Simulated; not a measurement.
# How the vibrations of Ni3Sn change with volume

Method: DFT PBE, scalar-relativistic, plane waves, PAW. Cutoff 420 eV, 12×12×12 k-points (Γ-centred), Fermi-Dirac smearing of 0.15 eV. No spin polarisation. Phonons by linear response, acoustic sum rule imposed.

Relaxed structure:
```
Ni Sn
1.0
     0.00000    2.97285    2.97285
     2.97285    0.00000    2.97285
     2.97285    2.97285    0.00000
Ni Sn
3 1
Direct
  0.50000 0.50000 0.50000
  0.25000 0.25000 0.25000
  0.75000 0.75000 0.75000
  0.00000 0.00000 0.00000
```

In a metal, frequencies depend on the k mesh and the smearing, soft modes most. Spin polarisation was left out, and a magnetic state may lie lower.


(1) Give the optical frequencies at Γ (cm⁻¹) at the three volumes and the mode Grüneisen parameters.

(2) What pressures hold the two strained cells, and what bulk modulus follows?

Answers

(1)
```tsv
0.98 V	V	1.02 V	γ	degeneracy
163	154	144	3.05	3
173	165	156	2.56	3
232	222	213	2.16	3
```

(2) 3.39 GPa at 0.98 V and -3.01 GPa at 1.02 V, so B = −dP/d ln V ≈ 160 GPa.

Cost: 6 runs of about 11 core-minutes in all, on Intel Xeon Processor @ 2.70GHz (shared hosts).